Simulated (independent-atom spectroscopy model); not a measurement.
Simulated without chemical shifts from Dirac-Slater cross sections, dipole angular factors and TPP-2M paths; analyser transmission is flat. The TPP-2M gap parameter is set to 0, which shortens the paths if the solid is an insulator. Listed are full shells bound by more than 14 eV, with kinetic energy above 150 eV and area above 1 % of the strongest (a doublet is listed only if both partners pass the cuts on binding and kinetic energy, and then whole if its stronger partner passes 1 %); Auger lines and the 2s levels of N, O and F are left out, and shallow levels are bands in real solids. Conditions: photon energy 1486.7 eV, 60° between source and analyser; density 4.922 g/cm³.

Task: Every element of the compound shows at least one peak. Which elements are present, and in what ratio?

```csv
binding energy (eV),relative intensity
14.8,2.4
17.0,1.2
29.2,4.8
29.8,3.3
30.3,1.3
58.3,16.1
63.7,8.3
89.9,19.6
92.6,13.6
97.0,7.6
120.8,13.5
124.9,7.0
162.5,23.7
163.6,12.1
178.6,15.0
180.1,6.9
192.0,7.3
230.9,31.4
253.5,6.1
368.3,100.0
374.0,68.8
573.0,68.2
603.8,33.1
719.0,22.6
780.5,85.0
795.7,57.8
1063.0,28.3
1137.0,11.4
1217.0,42.0
1248.1,20.1
1293.0,5.9
```

In this model the signal per atom, relative to the largest, is 1.00 for the peak at 780.5, 0.494 for the peak at 1217.0, 0.588 for the peak at 368.3, 0.0924 for the peak at 230.9.

Result: BaAg₂GeS₄. Assignments: 14.8 Ba 5p3/2, 17.0 Ba 5p1/2, 29.2 Ge 3d5/2, 29.8 Ge 3d3/2, 30.3 Ba 5s, 58.3 Ag 4p3/2, 63.7 Ag 4p1/2, 89.9 Ba 4d5/2, 92.6 Ba 4d3/2, 97.0 Ag 4s, 120.8 Ge 3p3/2, 124.9 Ge 3p1/2, 162.5 S 2p3/2, 163.6 S 2p1/2, 178.6 Ba 4p3/2, 180.1 Ge 3s, 192.0 Ba 4p1/2, 230.9 S 2s, 253.5 Ba 4s, 368.3 Ag 3d5/2, 374.0 Ag 3d3/2, 573.0 Ag 3p3/2, 603.8 Ag 3p1/2, 719.0 Ag 3s, 780.5 Ba 3d5/2, 795.7 Ba 3d3/2, 1063.0 Ba 3p3/2, 1137.0 Ba 3p1/2, 1217.0 Ge 2p3/2, 1248.1 Ge 2p1/2, 1293.0 Ba 3s. Intensity over signal per atom gives Ba 85.0/1.00 ≈ 85, Ge 42.0/0.494 ≈ 85, Ag 100.0/0.588 ≈ 170, S 31.4/0.0924 ≈ 340, in the ratio 1 : 1 : 2 : 4.
